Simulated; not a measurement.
**What moves the pressure of Ac?**

```yaml
crystal:
  lattice:
    - [0.00000, 2.65550, 2.65550]
    - [2.65550, 0.00000, 2.65550]
    - [2.65550, 2.65550, 0.00000]
  atoms:
    - { symbol: Ac, position: [0.00000, 0.00000, 0.00000] }
```

The geometry is COD entry 9008458, unchecked; take it as a test cell.

Level of theory: DFT, PBE, all-electron LAPW, scalar-relativistic.

Sampling and basis: a Γ-centred 11×11×11 k mesh, Fermi–Dirac smearing of 0.05 eV, basis error target 1 meV/atom, no spin polarisation.

Spin–orbit coupling is off unless a change turns it on.

In this reference run the pressure is 6.4 GPa (positive in compression). Each change below is made alone, on the same k mesh, with fractional coordinates held unless an atom is moved; x, y and z are the Cartesian axes.

Problem. Order the changes by the shift of the pressure, most negative first.
A. volume scaled by 1.02
B. spin-orbit coupling on
C. x and y strained by -1.5 %, z held
D. no relativity
E. volume scaled by 0.98
F. x and y strained by +3 %, z held

Solution. D (-11.9 GPa), F (-2.4 GPa), A (-0.8 GPa), B (+0.1 GPa), E (+0.9 GPa), C (+1.4 GPa).

Run times: 7 timed runs behind this took 4 to 53 s of wall time each (median 5.4 s), on one thread of AMD EPYC 9R14 (Zen 4) or Intel Xeon Platinum 8488C (Sapphire Rapids), where recorded. Some hosts were shared, so the times are rough. The program was a development build.
